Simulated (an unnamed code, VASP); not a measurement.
## One calculation of CaF2, two programs

```
Ca F
1.0
     0.00000    2.73125    2.73125
     2.73125    0.00000    2.73125
     2.73125    2.73125    0.00000
Ca F
1 2
Direct
  0.00000 0.00000 0.00000
  0.21796 0.28204 0.28204
  0.71796 0.78204 0.78204
```

Change from the starting cell: all F atoms moved +0.175 Å, as atom 2 along Cartesian [1 0 0].

Alike in both runs: task single point; functional r2SCAN; k mesh 8 × 8 × 8; occupations gaussian, width 0.05 eV; no spin polarisation.

|  | VASP | unnamed code |
| --- | --- | --- |
| version | VASP 6.6.1 | unnamed code |
| potentials or method | VASP PAW PBE potentials, release 64 (Ca_sv, F) | scalar-relativistic, plane waves, PAW |
| plane-wave cutoff (eV) | 520 | 500 |
| valence electrons in the cell | 24 | 24 |

The unnamed code gave:

```
gap on the k mesh at the Fermi level (eV)       : 7.90
least direct gap on the mesh (eV)               : 8.21
pressure (GPa)                                  : 0.2
largest component of the traceless stress (GPa) : 0.47
rms of the force components (eV/Å)              : 0.334
```

Question: Which values does VASP return?

Answer: gap on the k mesh at the Fermi level (eV): 7.89; least direct gap on the mesh (eV): 8.20; pressure (GPa): 0.8; largest component of the traceless stress (GPa): 0.57; rms of the force components (eV/Å): 0.371.

Atom by atom the forces differ by 0.037 eV/Å (rms over components).

Caveats: the PAW data sets were made with another functional, which shifts forces and pressure a little (VASP). A k mesh can miss the band edges.
